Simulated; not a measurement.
# Axial (c/a) deformation path in InSb

All numbers below come from DFT PBEsol, scalar-relativistic, plane waves, PAW. Settings: plane waves to 420 eV, k-mesh 10×10×10 (Γ-centred), Gaussian smearing 0.15 eV. The mesh is coarse. No spin polarisation. Energies are free energies at this smearing, counted from the undisturbed cell; pressure is positive in compression.

The starting cell (as given, not relaxed at this level; it stands at -2.9 GPa; this form isn't the usual structure):

```
In Sb
1.0
    -2.92654    3.07944    1.58040
     2.92654   -3.07944    1.58040
     2.92654    3.07944   -1.58040
In Sb
1 1
Direct
  0.59766 0.09766 0.50000
  0.15151 0.15151 0.00000
```

At fixed volume and fractional coordinates, lengths along (0.000, 0.000, 1.000) are scaled against those across it; ρ is that ratio over its starting value. The cell is metallic on the mesh throughout.

```tsv
ρ	ΔE (meV/atom)
0.800	284.2
0.850	137.9
0.920	29.0
0.960	5.9
1.000	0.0
1.050	-2.5
1.100	3.7
1.200	38.3
1.300	92.6
```

Cost: 9 runs of about 4.2 core-minutes in all, on Intel Xeon Processor @ 2.50GHz (Skylake/Cascade Lake) (shared hosts).